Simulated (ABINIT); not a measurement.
# InP (P6_3mc) in ABINIT: band structure with TB-mBJ

Aim: the band structure of InP with TB-mBJ.

All numbers are computed with ABINIT 10.8.3 (patched build); they aren't measurements. Logs are shortened: lines on timing, memory, paths and dates and some standing lists are left out, and cuts for length are marked. The log counts tension as positive stress, the text compression.

### Step 1. The structure

Symmetry: P6_3mc, No. 186, hexagonal system. The conventional cell has a = 4.168 Å, b = 4.168 Å, c = 6.840 Å, α = 90.00°, β = 90.00°, γ = 120.00°. Around In (site symmetry 3m) lie 4 P at 2.55 to 2.56 Å. P (site symmetry 3m) has 4 In at 2.55 to 2.56 Å as nearest neighbours.

Measurements of this composition are mostly on another form, of space group No. 216.

### Step 2. Band structure, TB-mBJ

run.abi reads:

```
# Datasets: ground state, then fixed potential
ndtset 2

# Pseudopotentials
pp_dirpath "./"
pseudos "In.LDA_PW-JTH.xml, P.LDA_PW-JTH.xml"

# Structure
acell 3*1.0 Angstrom
rprim
     4.1681106533     0.0000000000     0.0000000000
    -2.0840553266     3.6096897115     0.0000000000
     0.0000000000     0.0000000000     6.8399900700
ntypat 2
znucl 49 15
natom 4
typat 1 1 2 2
xcart
    -0.0000000002     2.4064598078     0.0013423481
     2.0840553269     1.2032299037     3.4213373831
    -0.0000000002     2.4064598078     2.5636607682
     2.0840553269     1.2032299037     5.9836558032 Angstrom

# Plane-wave basis
ecut 26.0
pawecutdg 48.0

# Exchange and correlation
ixc -208012
usekden 1
pawxcdev 0

# Bands and occupations
occopt 3
tsmear 0.05 eV

# SCF cycle
nstep 100
diemix 0.3
optforces 0
optstress 0

# Output
iomode 3
prtwf 0
prteig 0
prtebands 0
enunit 1
prtden1 1
prtkden1 1
prtvha1 1
prtvclmb1 1
prtpot1 1

# Dataset 1
kptopt1 1
ngkpt1 5 5 3
nshiftk1 1
shiftk1 0.0 0.0 0.0
nband1 22
tolvrs1 1.0e-7

# Dataset 2: bands along G-M-K-G-A-L-H-A
iscf2 -2
getden2 1
getkden2 1
nband2 28
nbdbuf2 4
tolwfr2 1.0e-11
kptopt2 -7
ndivsm2 6
prteig2 1
kptbounds2
     0.0000000000     0.0000000000     0.0000000000
     0.5000000000     0.0000000000     0.0000000000
     0.3333333333     0.3333333333     0.0000000000
     0.0000000000     0.0000000000     0.0000000000
     0.0000000000     0.0000000000     0.5000000000
     0.5000000000     0.0000000000     0.5000000000
     0.3333333333     0.3333333333     0.5000000000
     0.0000000000     0.0000000000     0.5000000000
```

Potentials or basis: JTH PAW LDA v2.0.

On the command line:

```bash
$ abinit run.abi > log 2>&1
```

run.abo:

```text
.Version 10.8.3 of ABINIT
 DATASET    1 : space group P6_3 m c (#186); Bravais hP (primitive hexag.)
================================================================================
 Values of the parameters that define the memory need for DATASET  1.
     intxc =       0    ionmov =       0      iscf =       7    lmnmax =      18
     lnmax =       6     mgfft =      60  mpssoang =       3    mqgrid =    4032
     natom =       4  nloc_mem =       2    nspden =       1   nspinor =       1
    nsppol =       1      nsym =      12    n1xccc =       1    ntypat =       2
    occopt =       3   xclevel =       2
       mpw =        4414          nfft =       96000          nkpt =          10
 PAW method is used; the additional fine FFT grid is defined by:
   mgfftf=        90    nfftf =    225000
================================================================================
================================================================================

 DATASET    2 : space group P6_3 m c (#186); Bravais hP (primitive hexag.)
================================================================================
 Values of the parameters that define the memory need for DATASET  2.
     intxc =       0    ionmov =       0      iscf =      -2    lmnmax =      18
     lnmax =       6     mgfft =      60  mpssoang =       3    mqgrid =    4032
     natom =       4  nloc_mem =       2    nspden =       1   nspinor =       1
    nsppol =       1      nsym =      12    n1xccc =       1    ntypat =       2
    occopt =       3   xclevel =       2
       mpw =        4440          nfft =       96000          nkpt =          69
 PAW method is used; the additional fine FFT grid is defined by:
   mgfftf=        90    nfftf =    225000
================================================================================
================================================================================

--------------------------------------------------------------------------------
------------- Echo of variables that govern the present computation ------------
--------------------------------------------------------------------------------
 -outvars: echo values of preprocessed input variables --------
            acell      1.8897261259E+00  1.8897261259E+00  1.8897261259E+00 Bohr
              amu      1.14820000E+02  3.09737620E+01
           diemix      3.00000000E-01
             ecut      2.60000000E+01 Hartree
           enunit           1
           getden1          0
           getden2          1
          getkden1          0
          getkden2          1
             iscf1          7
             iscf2         -2
                       outvar_i_n : Printing only first  50 k-points.
              ixc     -208012
           jdtset        1    2
                       outvar_i_n : Printing only first  50 k-points.
           kptopt1          1
           kptopt2         -7
         kptrlatt        5    0    0      0    5    0      0    0    3
          kptrlen1     3.87771238E+01
          kptrlen2     3.00000000E+01
            natom           4
            nband1         22
            nband2         28
           nbdbuf1          0
           nbdbuf2          4
           ndtset           2
           ndivsm1          0
           ndivsm2          6
            ngfft          40      40      60
          ngfftdg          50      50      90
             nkpt1         10
             nkpt2         69
            nstep         100
             nsym          12
           ntypat           2
           occopt           3
        optforces           0
        optstress           0
        pawecutdg      4.80000000E+01 Hartree
         pawxcdev           0
        prtebands           0
           prteig1          0
           prteig2          1
          prtkden           1
           prtpot1          1
[... 953 lines left out ...]
  5.0675E-02  5.0675E-02  1.4513E-01  1.4513E-01  1.4814E-01  1.4814E-01
  2.6356E-01  2.6356E-01  3.5179E-01  3.5179E-01  3.5736E-01  3.5736E-01
  3.8382E-01  3.8382E-01  5.2165E-01  5.2272E-01
 Non-SCF case, kpt   69 (  0.00000  0.00000  0.50000), residuals and eigenvalues=
  5.26E-12  8.58E-12  1.28E-12  2.98E-12  2.31E-12  3.24E-12  3.72E-12  5.25E-12
  2.45E-12  3.71E-12  3.73E-12  8.83E-12  1.89E-12  3.24E-12  2.64E-12  8.50E-12
  2.71E-12  3.40E-12  3.01E-12  8.36E-12  2.08E-12  3.38E-12  4.98E-12  6.49E-12
  5.36E-12  8.17E-12  9.04E-06  1.82E-05
 -3.6417E-01 -3.6417E-01 -3.6173E-01 -3.6173E-01 -3.6173E-01 -3.6173E-01
 -3.5655E-01 -3.5655E-01 -3.5655E-01 -3.5655E-01 -2.2273E-01 -2.2273E-01
  5.1008E-02  5.1008E-02  1.4917E-01  1.4917E-01  1.4917E-01  1.4917E-01
  2.5932E-01  2.5932E-01  3.5535E-01  3.5535E-01  3.5535E-01  3.5535E-01
  3.8207E-01  3.8207E-01  5.2947E-01  5.2958E-01

Result for kinetic energy density :

--------------------------------------------------------------------------------
 Total kinetic energy density [Ha/Bohr^3]
)     Maximum=    1.1047E+00  at reduced coord.    0.7200    0.4200    0.5222
)     Minimum=    5.0486E-04  at reduced coord.    0.0000    0.0000    0.1667
   Integrated=    3.3033E+01
--------------------------------------------------------------------------------

--- !ResultsGS
iteration_state: {dtset: 2, }
comment   : Summary of ground state results
lattice_vectors:
- [  7.8765876,   0.0000000,   0.0000000, ]
- [ -3.9382938,   6.8213250,   0.0000000, ]
- [  0.0000000,   0.0000000,  12.9257079, ]
lattice_lengths: [   7.87659,    7.87659,   12.92571, ]
lattice_angles: [ 90.000,  90.000, 120.000, ] # degrees, (23, 13, 12)
lattice_volume:   6.9448231E+02
convergence: {deltae:  0.000E+00, res2:  0.000E+00, residm:  9.988E-12, diffor:  0.000E+00, }
etotal    :  -1.02650753E+02
entropy   :   0.00000000E+00
fermie    :   1.96673872E-01
cartesian_stress_tensor: null
pressure_GPa: null
xred      :
- [  3.3333E-01,   6.6667E-01,   1.9625E-04, In]
- [  6.6667E-01,   3.3333E-01,   5.0020E-01, In]
- [  3.3333E-01,   6.6667E-01,   3.7480E-01,  P]
- [  6.6667E-01,   3.3333E-01,   8.7480E-01,  P]
cartesian_forces: null
force_length_stats: {min: null, max: null, mean: null, }
...

 Integrated electronic density in atomic spheres:
 ------------------------------------------------
 Atom  Sphere_radius  Integrated_density
    1        2.50645         11.16474384
    2        2.50645         11.16474384
    3        1.60765          1.53520097
    4        1.60765          1.53520097

================================================================================

 ----iterations are completed or convergence reached----

 Mean square residual over all n,k,spin=   48.148E-13; max=  99.881E-13
 reduced coordinates (array xred) for    4 atoms
       0.333333333333      0.666666666667      0.000196250007
       0.666666666667      0.333333333333      0.500196250007
       0.333333333333      0.666666666667      0.374804750002
       0.666666666667      0.333333333333      0.874804750002

 cartesian coordinates (angstrom) at end:
    1      0.00000000003333     2.40645980766667     0.00134234810000
    2      2.08405532666667     1.20322990383333     3.42133738310000
    3      0.00000000003333     2.40645980766667     2.56366076820000
    4      2.08405532666667     1.20322990383333     5.98365580320000
 length scales=  1.889726125908  1.889726125908  1.889726125908 bohr
              =  1.000000000000  1.000000000000  1.000000000000 angstroms
 Eigenvalues (   eV  ) for nkpt=  69  k points:
 kpt#   1, nband= 28, wtk=  1.00000, kpt=  0.0000  0.0000  0.0000 (reduced coord)
  -9.96022   -9.85797   -9.85294   -9.85294   -9.83152   -9.83152   -9.71708   -9.71708
  -9.68957   -9.68957   -6.69428   -5.10286   -0.76357    3.62779    3.62779    4.48549
   4.57636    4.57636    6.08810    6.49367    9.10374    9.10374    9.39821   10.54878
  10.54878   12.68973   12.70026   13.11102
 kpt#   2, nband= 28, wtk=  1.00000, kpt=  0.0455  0.0000  0.0000 (reduced coord)
  -9.96141   -9.85746   -9.85476   -9.85200   -9.83036   -9.83032   -9.71737   -9.71701
  -9.69037   -9.68940   -6.67417   -5.08824   -0.75304    3.48316    3.59382    4.36796
   4.47053    4.55558    6.25876    6.62958    9.05885    9.14511    9.44222   10.52260
  10.61340   12.52761   12.65311   12.99829
 kpt#   3, nband= 28, wtk=  1.00000, kpt=  0.0909  0.0000  0.0000 (reduced coord)
  -9.96532   -9.86287   -9.85390   -9.84940   -9.82707   -9.82677   -9.71854   -9.71675
  -9.69208   -9.68859   -6.61429   -5.04518   -0.72302    3.12338    3.49876    3.92121
   4.40680    4.49481    6.60517    6.95095    8.96523    9.26168    9.55798   10.47314
  10.80128   12.16557   12.57198   12.78527
 kpt#   4, nband= 28, wtk=  1.00000, kpt=  0.1364  0.0000  0.0000 (reduced coord)
  -9.97092   -9.87355   -9.85017   -9.84532   -9.82196   -9.82128   -9.72033   -9.71617
[... 314 lines left out ...]
  -9.91656   -9.91656   -9.83953   -9.83953   -9.83819   -9.83819   -9.70413   -9.70413
  -9.70177   -9.70177   -5.99203   -5.99203    1.34554    1.34554    3.68066    3.68066
   3.94681    3.94681    7.45265    7.45265    9.36970    9.36970    9.88721    9.88721
  10.51088   10.51088   14.04210   14.05493
 kpt#  68, nband= 28, wtk=  1.00000, kpt=  0.0256  0.0256  0.5000 (reduced coord)
  -9.91140   -9.91140   -9.84220   -9.84220   -9.84194   -9.84194   -9.70272   -9.70272
  -9.70215   -9.70215   -6.04350   -6.04350    1.37894    1.37894    3.94913    3.94913
   4.03109    4.03109    7.17174    7.17174    9.57258    9.57258    9.72430    9.72430
  10.44419   10.44419   14.19475   14.22398
 kpt#  69, nband= 28, wtk=  1.00000, kpt=  0.0000  0.0000  0.5000 (reduced coord)
  -9.90963   -9.90963   -9.84328   -9.84328   -9.84328   -9.84328   -9.70230   -9.70230
  -9.70230   -9.70230   -6.06082   -6.06082    1.38799    1.38799    4.05925    4.05925
   4.05925    4.05925    7.05634    7.05634    9.66962    9.66962    9.66962    9.66962
  10.39664   10.39664   14.40766   14.41073

== END DATASET(S) ==============================================================
================================================================================

 -outvars: echo values of variables after computation  --------
            acell      1.8897261259E+00  1.8897261259E+00  1.8897261259E+00 Bohr
           etotal1    -1.0265075262E+02
            fcart1     9.9999999999E+99  9.9999999999E+99  9.9999999999E+99
                       9.9999999999E+99  9.9999999999E+99  9.9999999999E+99
                       9.9999999999E+99  9.9999999999E+99  9.9999999999E+99
                       9.9999999999E+99  9.9999999999E+99  9.9999999999E+99
            rprim      4.1681106533E+00  0.0000000000E+00  0.0000000000E+00
                      -2.0840553266E+00  3.6096897115E+00  0.0000000000E+00
                       0.0000000000E+00  0.0000000000E+00  6.8399900700E+00
           strten1     9.9999999999E+99  9.9999999999E+99  9.9999999999E+99
                       9.9999999999E+99  9.9999999999E+99  9.9999999999E+99
           xangst      3.3332904189E-11  2.4064598077E+00  1.3423481000E-03
                       2.0840553267E+00  1.2032299038E+00  3.4213373831E+00
                       3.3332904189E-11  2.4064598077E+00  2.5636607682E+00
                       2.0840553267E+00  1.2032299038E+00  5.9836558032E+00
             xred      3.3333333333E-01  6.6666666667E-01  1.9625000713E-04
                       6.6666666667E-01  3.3333333333E-01  5.0019625001E-01
                       3.3333333333E-01  6.6666666667E-01  3.7480475000E-01
                       6.6666666667E-01  3.3333333333E-01  8.7480475000E-01
 Calculation completed.
```

Run time: 11 min. Hardware: 1 thread of Arm Neoverse V2, shared host; peak memory 0.32 GiB.

What came out:

```yaml
Band_gap_on_the_k_mesh: 1.51 eV, direct
Band_gap_along_the_path: 1.51 eV, direct
Valence_electrons_inside_the_program's_atomic_spheres: In 11.16; P 1.54
```

Levels at the corners of the path, in eV from the valence-band top:
```
point  band 14  band 15  band 16  band 17  band 18  band 19  band 20  band 21  band 22  band 23
    Γ    -0.95    -0.95    -0.09     0.00     0.00     1.51     1.92     4.53     4.53     4.82
    M    -4.56    -3.18    -2.15    -1.72    -0.93     2.55     3.16     4.28     5.31     6.18
    K    -4.91    -3.52    -2.31    -2.31    -2.10     3.38     4.75     4.75     6.74     6.74
    Γ    -0.95    -0.95    -0.09     0.00     0.00     1.51     1.92     4.53     4.53     4.82
    A    -3.19    -0.52    -0.52    -0.52    -0.52     2.48     2.48     5.09     5.09     5.09
    L    -5.31    -1.65    -1.65    -1.61    -1.61     2.48     2.48     3.91     3.91     7.11
    H    -5.30    -2.92    -2.92    -1.35    -1.35     3.15     3.15     5.36     5.36     6.12
    A    -3.19    -0.52    -0.52    -0.52    -0.52     2.48     2.48     5.09     5.09     5.09
```

Caveat: the constant c of TB-mBJ comes from the pseudo density here, which moves gaps by up to 0.3 eV between sets of potentials; the PAW data sets were made with another functional, which shifts forces and pressure a little; spin-orbit coupling is left out, which moves the levels of the heavy elements.
